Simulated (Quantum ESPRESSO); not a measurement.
# LaAs (P4/mmm) in Quantum ESPRESSO: equation of state

How stiff is LaAs in PBE, and what volume does it want? The cell is scaled to several volumes.

Everything below comes from runs of Quantum ESPRESSO 7.5. Logs are shortened: lines on timing, memory, paths and dates and some standing lists are left out, and cuts for length are marked.

## Step 1: Starting point

It takes space group P4/mmm (No. 123, tetragonal). The conventional cell has a = 3.901 Å, b = 3.901 Å, c = 3.389 Å, α = 90.00°, β = 90.00°, γ = 90.00°. La (site symmetry 4/mmm) is surrounded by 8 As at 3.24 Å and 2 La at 3.39 Å. As (site symmetry 4/mmm) is surrounded by 8 La at 3.24 Å and 2 As at 3.39 Å.

The cell comes from a database or a generator and needn't be the stable form of this composition.

## Step 2: Single point, PBE, 24.24 Å³/atom

File pw.in:

```
&CONTROL
  calculation = 'scf'
  prefix = 'pwscf'
  outdir = './tmp'
  pseudo_dir = './pseudo'
  tprnfor = .true.
  tstress = .true.
  disk_io = 'nowf'
/
&SYSTEM
  ibrav = 0
  nat = 2
  ntyp = 2
  ecutwfc = 55
  ecutrho = 440
  nbnd = 14
  occupations = 'smearing'
  smearing = 'fd'
  degauss = 0.00367493
/
&ELECTRONS
  conv_thr = 4d-10
  electron_maxstep = 120
  mixing_beta = 0.5
/
ATOMIC_SPECIES
La   138.9055 La.paw.z_11.atompaw.wentzcovitch.v1.2.upf
As    74.9216 As.pbe-n-rrkjus_psl.0.2.UPF
CELL_PARAMETERS angstrom
   3.8215427152    0.0000000000    0.0000000000
   0.0000000000    3.8215427152    0.0000000000
   0.0000000000    0.0000000000    3.3195400996
ATOMIC_POSITIONS crystal
La     0.0000000000    0.0000000000    0.0000000000
As     0.5000000000    0.5000000000    0.5000000000
K_POINTS automatic
7 7 8 0 0 0
```

Potentials or basis: SSSP 1.3 efficiency PBE.

On the command line:

```sh
$ OMP_NUM_THREADS=1 pw.x -in pw.in > pw.out
```

pw.out:

```text
This program is part of the open-source Quantum ESPRESSO suite
     for quantum simulation of materials; please cite
         "P. Giannozzi et al., J. Phys.:Condens. Matter 21 395502 (2009);
         "P. Giannozzi et al., J. Phys.:Condens. Matter 29 465901 (2017);
         "P. Giannozzi et al., J. Chem. Phys. 152 154105 (2020);
     in publications or presentations arising from this work. More details at

     file La.paw.z_11.atompaw.wentzcovitch.v1.2.upf: wavefunction(s)  6S 0P 5D 0D 4F 0F renormalized
     Message from routine setup:
     using ibrav=0 with symmetry is DISCOURAGED, use correct ibrav instead

     G-vector sticks info
     --------------------
     sticks:   dense  smooth     PW     G-vecs:    dense   smooth      PW
     Sum        1829     917    277                50877    18033    3013

     Using Slab Decomposition

     bravais-lattice index     =            0
     lattice parameter (alat)  =       7.2217  a.u.
     unit-cell volume          =     327.1538 (a.u.)^3
     number of atoms/cell      =            2
     number of atomic types    =            2
     number of electrons       =        16.00
     number of Kohn-Sham states=           14
     kinetic-energy cutoff     =      55.0000  Ry
     charge density cutoff     =     440.0000  Ry
     scf convergence threshold =      4.0E-10
     mixing beta               =       0.5000
     number of iterations used =            8  plain     mixing
     Exchange-correlation= PBE
                           (   1   4   3   4   0   0   0)

     celldm(1)=   7.221669  celldm(2)=   0.000000  celldm(3)=   0.000000
     celldm(4)=   0.000000  celldm(5)=   0.000000  celldm(6)=   0.000000

     crystal axes: (cart. coord. in units of alat)
               a(1) = (   1.000000   0.000000   0.000000 )
               a(2) = (   0.000000   1.000000   0.000000 )
               a(3) = (   0.000000   0.000000   0.868639 )

     reciprocal axes: (cart. coord. in units 2 pi/alat)
               b(1) = (  1.000000  0.000000  0.000000 )
               b(2) = (  0.000000  1.000000  0.000000 )
               b(3) = (  0.000000  0.000000  1.151227 )

     PseudoPot. # 1 for La read from file:
     La.paw.z_11.atompaw.wentzcovitch.v1.2.upf
     Pseudo is Projector augmented-wave + core cor, Zval = 11.0
     Generated using ATOMPAW code
     Shape of augmentation charge: BESSEL
     Using radial grid of 1101 points,  8 beta functions with:
                l(1) =   0
                l(2) =   0
                l(3) =   1
                l(4) =   1
                l(5) =   2
                l(6) =   2
                l(7) =   3
                l(8) =   3
     Q(r) pseudized with 0 coefficients

     PseudoPot. # 2 for As read from file:
     As.pbe-n-rrkjus_psl.0.2.UPF
     Pseudo is Ultrasoft + core correction, Zval =  5.0
     Generated using "atomic" code by A. Dal Corso  v.5.0.99 svn rev. 10869
     Using radial grid of 1209 points,  4 beta functions with:
                l(1) =   0
                l(2) =   0
                l(3) =   1
                l(4) =   1
     Q(r) pseudized with 0 coefficients

     atomic species   valence    mass     pseudopotential
     La               11.00   138.90550     La( 1.00)
     As                5.00    74.92160     As( 1.00)

     16 Sym. Ops., with inversion, found

   Cartesian axes

     site n.     atom                  positions (alat units)
         1        La     tau(   1) = (   0.0000000   0.0000000   0.0000000  )
         2        As     tau(   2) = (   0.5000000   0.5000000   0.4343194  )

     number of k points=    50  Fermi-Dirac smearing, width (Ry)=  0.0037
                       cart. coord. in units 2pi/alat
        k(    1) = (   0.0000000   0.0000000   0.0000000), wk =   0.0051020
        k(    2) = (   0.0000000   0.0000000   0.1439033), wk =   0.0102041
        k(    3) = (   0.0000000   0.0000000   0.2878066), wk =   0.0102041
        k(    4) = (   0.0000000   0.0000000   0.4317100), wk =   0.0102041
        k(    5) = (   0.0000000   0.0000000  -0.5756133), wk =   0.0051020
        k(    6) = (   0.0000000   0.1428571   0.0000000), wk =   0.0204082
[... 42 lines left out ...]
        k(   49) = (   0.4285714   0.4285714   0.4317100), wk =   0.0408163
        k(   50) = (   0.4285714   0.4285714  -0.5756133), wk =   0.0204082

     Dense  grid:    50877 G-vectors     FFT dimensions: (  50,  50,  45)

     Smooth grid:    18033 G-vectors     FFT dimensions: (  36,  36,  30)

     Initial potential from superposition of free atoms

     starting charge      15.9912, renormalised to      16.0000

     negative rho (up, down):  3.189E-05 0.000E+00
     Starting wfcs are   36 randomized atomic wfcs

     Self-consistent Calculation

     iteration #  1     ecut=    55.00 Ry     beta= 0.50
     Davidson diagonalization with overlap
     ethr =  1.00E-02,  avg # of iterations =  1.6

     Threshold (ethr) on eigenvalues was too large:
     Diagonalizing with lowered threshold

     Davidson diagonalization with overlap
     ethr =  1.17E-04,  avg # of iterations =  5.2

     negative rho (up, down):  3.985E-05 0.000E+00

     total energy              =    -476.59599423 Ry
     estimated scf accuracy    <       0.01931341 Ry

     iteration #  2     ecut=    55.00 Ry     beta= 0.50
     Davidson diagonalization with overlap
     ethr =  1.21E-04,  avg # of iterations =  2.4

     negative rho (up, down):  3.296E-05 0.000E+00

     total energy              =    -476.59880446 Ry
     estimated scf accuracy    <       0.00255962 Ry

     iteration #  3     ecut=    55.00 Ry     beta= 0.50
     Davidson diagonalization with overlap
     ethr =  1.60E-05,  avg # of iterations =  3.9

     negative rho (up, down):  3.067E-05 0.000E+00

     total energy              =    -476.59967228 Ry
     estimated scf accuracy    <       0.00040869 Ry

     iteration #  4     ecut=    55.00 Ry     beta= 0.50
     Davidson diagonalization with overlap
     ethr =  2.55E-06,  avg # of iterations =  6.7

     negative rho (up, down):  3.290E-05 0.000E+00

     total energy              =    -476.59977746 Ry
     estimated scf accuracy    <       0.00006758 Ry

     iteration #  5     ecut=    55.00 Ry     beta= 0.50
     Davidson diagonalization with overlap
     ethr =  4.22E-07,  avg # of iterations =  3.1

     negative rho (up, down):  3.547E-05 0.000E+00

     total energy              =    -476.59979393 Ry
     estimated scf accuracy    <       0.00000218 Ry

     iteration #  6     ecut=    55.00 Ry     beta= 0.50
     Davidson diagonalization with overlap
     ethr =  1.36E-08,  avg # of iterations =  6.3
[... 15 lines left out ...]
     iteration #  8     ecut=    55.00 Ry     beta= 0.50
     Davidson diagonalization with overlap
     ethr =  7.66E-10,  avg # of iterations =  4.3

     negative rho (up, down):  4.087E-05 0.000E+00

     total energy              =    -476.59979778 Ry
     estimated scf accuracy    <       0.00000001 Ry

     iteration #  9     ecut=    55.00 Ry     beta= 0.50
     Davidson diagonalization with overlap
     ethr =  9.03E-11,  avg # of iterations =  4.7

     negative rho (up, down):  4.147E-05 0.000E+00

     total energy              =    -476.59979778 Ry
     estimated scf accuracy    <          5.6E-09 Ry

     iteration # 10     ecut=    55.00 Ry     beta= 0.50
     Davidson diagonalization with overlap
     ethr =  3.52E-11,  avg # of iterations =  4.5

     negative rho (up, down):  4.141E-05 0.000E+00

     total energy              =    -476.59979778 Ry
     estimated scf accuracy    <          1.3E-09 Ry

     iteration # 11     ecut=    55.00 Ry     beta= 0.50
     Davidson diagonalization with overlap
     ethr =  8.13E-12,  avg # of iterations =  2.4

     negative rho (up, down):  4.133E-05 0.000E+00

     End of self-consistent calculation

          k = 0.0000 0.0000 0.0000 (  2207 PWs)   bands (ev):

   -20.5908  -4.0768  -4.0768  -3.4049   0.8323  10.9433  11.1038  11.6909
    11.6909  13.2487  14.2125  14.2125  14.4934  14.6642

          k = 0.0000 0.0000 0.1439 (  2275 PWs)   bands (ev):

   -20.5550  -4.0375  -4.0375  -3.7893   1.0969  11.0967  11.1658  11.5649
    11.5649  12.7579  14.2065  14.2065  14.4420  14.5937

          k = 0.0000 0.0000 0.2878 (  2255 PWs)   bands (ev):

   -20.4667  -4.5862  -3.9403  -3.9403   1.7202   9.7105  11.1846  11.1846
    11.5344  13.6053  14.2315  14.2315  14.2671  14.4736

          k = 0.0000 0.0000 0.4317 (  2247 PWs)   bands (ev):

   -20.3755  -5.2677  -3.8398  -3.8398   2.4410   8.1135  10.7387  10.7387
    12.1606  13.9257  14.1448  14.3076  14.3077  14.3883

          k = 0.0000 0.0000-0.5756 (  2230 PWs)   bands (ev):

   -20.3368  -5.5270  -3.7972  -3.7972   2.8204   7.4154  10.5451  10.5451
    12.5935  13.6157  14.2301  14.3453  14.3454  14.3588

          k = 0.0000 0.1429 0.0000 (  2267 PWs)   bands (ev):

   -20.5791  -4.2942  -4.0573  -3.3917   1.1192  10.1618  11.1838  11.3275
    12.1811  13.1321  14.1439  14.1834  14.5025  14.6446

          k = 0.0000 0.1429 0.1439 (  2266 PWs)   bands (ev):

   -20.5435  -4.2501  -4.0188  -3.7597   1.3402  10.2355  11.2639  11.3015
    11.9765  12.9584  14.1532  14.1587  14.4701  14.5790

          k = 0.0000 0.1429 0.2878 (  2261 PWs)   bands (ev):

   -20.4557  -4.5600  -4.1108  -3.9238   1.8544   9.5862  10.6741  11.1454
    12.2895  13.6477  14.0705  14.1300  14.3786  14.4789

          k = 0.0000 0.1429 0.4317 (  2249 PWs)   bands (ev):

   -20.3650  -5.2274  -3.9920  -3.8256   2.4214   8.2881  10.4934  10.8606
    12.5867  14.0297  14.1583  14.2049  14.2493  14.3950
[... 176 lines left out ...]
          k = 0.2857 0.4286-0.5756 (  2240 PWs)   bands (ev):

   -20.2527  -5.2081  -4.3765  -4.1214   2.6070   8.2133   8.4440   9.2571
    13.9694  14.2512  14.3524  14.5468  14.6944  14.6954

          k = 0.4286 0.4286 0.0000 (  2240 PWs)   bands (ev):

   -20.4761  -4.7245  -4.6970  -3.2822   1.5330   9.7280  10.0930  11.9050
    13.2114  14.0773  14.1121  14.5252  14.5513  14.7222

          k = 0.4286 0.4286 0.1439 (  2237 PWs)   bands (ev):

   -20.4420  -4.6703  -4.6450  -3.5986   1.6819   9.4941   9.7219  12.1274
    12.5463  14.0808  14.1238  14.5428  14.5676  14.7124

          k = 0.4286 0.4286 0.2878 (  2233 PWs)   bands (ev):

   -20.3580  -4.5360  -4.5153  -4.2920   2.0934   8.8022   8.9143  10.2787
    13.8693  14.1690  14.2282  14.5965  14.6113  14.6675

          k = 0.4286 0.4286 0.4317 (  2245 PWs)   bands (ev):

   -20.2715  -4.9160  -4.3904  -4.3790   2.6206   8.0862   8.1970   8.7629
    14.2428  14.3341  14.3490  14.6104  14.6849  14.6889

          k = 0.4286 0.4286-0.5756 (  2248 PWs)   bands (ev):

   -20.2349  -5.1565  -4.3291  -4.3203   2.8984   7.7554   7.9192   8.1881
    14.2714  14.3858  14.3920  14.5885  14.7262  14.7299

     the Fermi energy is    12.1667 ev

!    total energy              =    -476.59979779 Ry
     estimated scf accuracy    <          3.4E-10 Ry
     smearing contrib. (-TS)   =      -0.00062599 Ry
     internal energy E=F+TS    =    -476.59917180 Ry

     The total energy is F=E-TS. E is the sum of the following terms:
     one-electron contribution =       5.38654180 Ry
     hartree contribution      =       6.97633781 Ry
     xc contribution           =     -22.56109460 Ry
     ewald contribution        =     -72.78214778 Ry
     one-center paw contrib.   =    -393.61880902 Ry

     convergence has been achieved in  11 iterations

     negative rho (up, down):  4.133E-05 0.000E+00

     Forces acting on atoms (cartesian axes, Ry/au):

     atom    1 type  1   force =     0.00000000    0.00000000    0.00000000
     atom    2 type  2   force =     0.00000000    0.00000000    0.00000000

     Total force =     0.000000     Total SCF correction =     0.000000

     Computing stress (Cartesian axis) and pressure

     negative rho (up, down):  4.133E-05 0.000E+00
          total   stress  (Ry/bohr**3)                   (kbar)     P=       49.83
   0.00031466   0.00000000   0.00000000           46.29        0.00        0.00
   0.00000000   0.00031466   0.00000000            0.00       46.29        0.00
   0.00000000   0.00000000   0.00038679            0.00        0.00       56.90

=------------------------------------------------------------------------------=
   JOB DONE.
=------------------------------------------------------------------------------=
```

Run time: 46 s. Hardware: 1 thread of Intel Xeon Platinum 8488C (Sapphire Rapids), shared host; peak memory 0.55 GiB.

Results:

* Free energy: -6484.4706 eV
* Pressure: 5.0 GPa
* Band gap on the k mesh: none (metal or under the smearing width)

## Step 3: Single point, PBE, 24.76 Å³/atom

pw.in: that of step 2 with these lines changed.

```diff
@@ -29,5 +29,5 @@
 CELL_PARAMETERS angstrom
-   3.8215427152    0.0000000000    0.0000000000
-   0.0000000000    3.8215427152    0.0000000000
-   0.0000000000    0.0000000000    3.3195400996
+   3.8484558745    0.0000000000    0.0000000000
+   0.0000000000    3.8484558745    0.0000000000
+   0.0000000000    0.0000000000    3.3429179128
 ATOMIC_POSITIONS crystal
```

Potentials or basis: SSSP 1.3 efficiency PBE.

On the command line:

```sh
$ OMP_NUM_THREADS=1 pw.x -in pw.in > pw.out
```

Run time: 46 s. Hardware: 1 thread of Intel Xeon Platinum 8488C (Sapphire Rapids), shared host; peak memory 0.57 GiB.

It converged, with:

- Free energy: -6484.4969 eV
- Pressure: 3.2 GPa
- Band gap on the k mesh: none (metal or under the smearing width)

## Step 4: Single point, PBE, 25.27 Å³/atom

pw.in: that of step 3 with these lines changed.

```diff
@@ -29,5 +29,5 @@
 CELL_PARAMETERS angstrom
-   3.8484558745    0.0000000000    0.0000000000
-   0.0000000000    3.8484558745    0.0000000000
-   0.0000000000    0.0000000000    3.3429179128
+   3.8749977883    0.0000000000    0.0000000000
+   0.0000000000    3.8749977883    0.0000000000
+   0.0000000000    0.0000000000    3.3659732476
 ATOMIC_POSITIONS crystal
```

On the command line:

```sh
$ OMP_NUM_THREADS=1 pw.x -in pw.in > pw.out
```

It took 56 s on 1 thread of Intel Xeon Platinum 8488C (Sapphire Rapids), shared host; peak memory 0.58 GiB.

Results (log left out):

```yaml
Free_energy: -6484.5126 eV
Pressure: 1.6 GPa
Band_gap_on_the_k_mesh: none (metal or under the smearing width)
```

## Step 5: Single point, PBE, 25.79 Å³/atom

pw.in: that of step 4 with these lines changed.

```diff
@@ -29,5 +29,5 @@
 CELL_PARAMETERS angstrom
-   3.8749977883    0.0000000000    0.0000000000
-   0.0000000000    3.8749977883    0.0000000000
-   0.0000000000    0.0000000000    3.3659732476
+   3.9011810000    0.0000000000    0.0000000000
+   0.0000000000    3.9011810000    0.0000000000
+   0.0000000000    0.0000000000    3.3887170000
 ATOMIC_POSITIONS crystal
```

On the command line:

```sh
$ OMP_NUM_THREADS=1 pw.x -in pw.in > pw.out
```

It took 58 s on 1 thread of Intel Xeon Platinum 8488C (Sapphire Rapids), shared host; peak memory 0.59 GiB.

Results (log left out):

* Free energy: -6484.5184 eV
* Pressure: 0.2 GPa
* Band gap on the k mesh: none (metal or under the smearing width)

## Step 6: Single point, PBE, 26.30 Å³/atom

pw.in: that of step 5 with these lines changed.

```diff
@@ -29,5 +29,5 @@
 CELL_PARAMETERS angstrom
-   3.9011810000    0.0000000000    0.0000000000
-   0.0000000000    3.9011810000    0.0000000000
-   0.0000000000    0.0000000000    3.3887170000
+   3.9270173887    0.0000000000    0.0000000000
+   0.0000000000    3.9270173887    0.0000000000
+   0.0000000000    0.0000000000    3.4111594885
 ATOMIC_POSITIONS crystal
```

Potentials or basis: SSSP 1.3 efficiency PBE.

On the command line:

```sh
$ OMP_NUM_THREADS=1 pw.x -in pw.in > pw.out
```

Wall time 52 s (1 thread of Intel Xeon Platinum 8488C (Sapphire Rapids), shared host); peak memory 0.6 GiB.

The run converged. Its results:

* Free energy: -6484.5156 eV
* Pressure: -1.1 GPa
* Band gap on the k mesh: none (metal or under the smearing width)

## Step 7: Single point, PBE, 26.82 Å³/atom

pw.in: that of step 6 with these lines changed.

```diff
@@ -29,5 +29,5 @@
 CELL_PARAMETERS angstrom
-   3.9270173887    0.0000000000    0.0000000000
-   0.0000000000    3.9270173887    0.0000000000
-   0.0000000000    0.0000000000    3.4111594885
+   3.9525182162    0.0000000000    0.0000000000
+   0.0000000000    3.9525182162    0.0000000000
+   0.0000000000    0.0000000000    3.4333104954
 ATOMIC_POSITIONS crystal
```

On the command line:

```sh
$ OMP_NUM_THREADS=1 pw.x -in pw.in > pw.out
```

It took 49 s on 1 thread of Intel Xeon Platinum 8488C (Sapphire Rapids), shared host; peak memory 0.6 GiB.

The run converged. Its results:

* Free energy: -6484.5048 eV
* Pressure: -2.3 GPa
* Band gap on the k mesh: none (metal or under the smearing width)

## Step 8: Single point, PBE, 27.33 Å³/atom

pw.in: that of step 7 with these lines changed.

```diff
@@ -29,5 +29,5 @@
 CELL_PARAMETERS angstrom
-   3.9525182162    0.0000000000    0.0000000000
-   0.0000000000    3.9525182162    0.0000000000
-   0.0000000000    0.0000000000    3.4333104954
+   3.9776941702    0.0000000000    0.0000000000
+   0.0000000000    3.9776941702    0.0000000000
+   0.0000000000    0.0000000000    3.4551793048
 ATOMIC_POSITIONS crystal
```

On the command line:

```sh
$ OMP_NUM_THREADS=1 pw.x -in pw.in > pw.out
```

It took 63 s on 1 thread of Intel Xeon Platinum 8488C (Sapphire Rapids), shared host; peak memory 0.61 GiB.

It converged, with:

| Property | Result |
| --- | --- |
| Free energy | -6484.4868 eV |
| Pressure | -3.3 GPa |
| Band gap on the k mesh | none (metal or under the smearing width) |

## Step 9: Equation of state, PBE

Potentials or basis: SSSP 1.3 efficiency PBE.

No new run: the results of the series are fitted here.

Results:

- Equilibrium volume: 25.87 Å³/atom
- Bulk modulus at fixed shape and positions: 67 GPa
- Pressure derivative of the bulk modulus: 4.1

Energy against volume, from the lowest point:
| volume (Å³/atom) | energy (meV/atom) |
| --- | --- |
| 24.240 | 23.93 |
| 24.755 | 10.75 |
| 25.271 | 2.95 |
| 25.787 | 0.00 |
| 26.303 | 1.44 |
| 26.818 | 6.85 |
| 27.334 | 15.83 |

Caveat: the cell was scaled at fixed shape and fractional positions, which overstates the stiffness of a crystal with free parameters, most of all of layers and chains.
